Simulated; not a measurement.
Runs of the program on YbAs. Symmetry: Fm-3m, No. 225, cubic system. The conventional cell has a = 5.698 Å, b = 5.698 Å, c = 5.698 Å, α = 90.00°, β = 90.00°, γ = 90.00°. Around Yb (site symmetry m-3m) lie 6 As at 2.85 Å. Around As (site symmetry m-3m) lie 6 Yb at 2.85 Å.

```csv
task,level,U,cell,hubbard projectors,double counting,points for each segment of the path,gap on the mesh (eV),pressure (GPa),moment (μB),relaxed volume (Å³/atom)
density of states,LDA,-,as given,-,-,-,none,(a),0.00,-
relaxation of cell and atoms,BPBE,-,relaxed,-,-,-,none,0.0,0.00,24.45
relaxation of cell and atoms,PBEsol+U,Yb f U = 4 eV,relaxed,ortho-atomic (the default),fll (the default),-,-,0.0,0.00,23.84
band structure,BLYP,-,as given,-,-,14,none,7.7,0.00,-
```

Alike in all rows: potentials or basis built-in PAW; spin collinear, ferromagnetic start; k mesh 8 × 8 × 8; cutoff (eV) 420; smearing fermi-dirac 0.05 eV.

**Question.** Fill in the values left out.

**Answer.** (a) -2.6.

Caveats: spin-orbit coupling is left out, which moves the levels of the heavy elements; the PAW data sets come from PBE, with cores solved anew for the run's functional, which leaves a small shift of forces and pressure; the starting moments weren't kept; without U or exact exchange the f levels are misplaced, which can close gaps and shift moments and volumes (some runs); the plane-wave basis is chosen anew once the cell has moved, so the energies of steps on either side of that aren't comparable (some runs); the magnetic or orbital state may not be the lowest (some runs).

A k mesh can miss the band edges, and the runs leave out spin-orbit coupling on As, Yb.

A gap of «none» marks a metal or a gap under the smearing width.

Runs at the PBE level aren't shown here.

Timing: 4 timed runs behind this (inputs of 2 atoms) took 4.6 to 16 s of wall time each, on 2 threads of AMD EPYC 7B13 (Zen 3). Of these: BLYP band structure, 5.9 s; BPBE cell relaxation, 12 s; PBEsol+U cell relaxation, 16 s. Launch command: `dft run input.yaml --threads 2 --pin off --max-ram 5120MiB --backend cpu --events-out ev --progress --plain --runs-dir out`. Each time covers all that its run computed. The hosts were shared with other jobs. The program was a development build.
